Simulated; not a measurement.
A single layer of GaSe after relaxation:

```xyz
4
Lattice="3.7703 0.0000 0.0000 -1.8852 3.2652 0.0000 0.0000 0.0000 35.5903" Properties=species:S:1:pos:R:3 pbc="T T F"
Se    0.0000    2.1768   15.3914
Ga    1.8852    1.0884   16.5729
Ga    1.8852    1.0884   19.0184
Se    0.0000    2.1768   20.1999
```

The calculation used DFT PBE+D3(BJ), scalar-relativistic, plane waves, PAW. Cutoff 420 eV; k points 9×9×1 on the computed 4-atom cell (Γ-centred); Gaussian smearing, width 0.02 eV; no spin polarisation. The sheet is isolated along c (Coulomb cut-off).

For the sheet, the band gap on the sampled k points is 2.05 eV. The least direct gap is 2.15 eV. The ionisation potential from the Kohn-Sham band edge is 5.83 eV. The electron affinity from the Kohn-Sham band edge is 3.78 eV and the bader charges (e) is Se1 -0.67, Ga2 0.67, Ga3 0.67, Se4 -0.67.

The PBE+D3(BJ) single point behind this (4 atoms in its input) took 74 s of wall time on 2 threads (processor not recorded). The program was a development build.
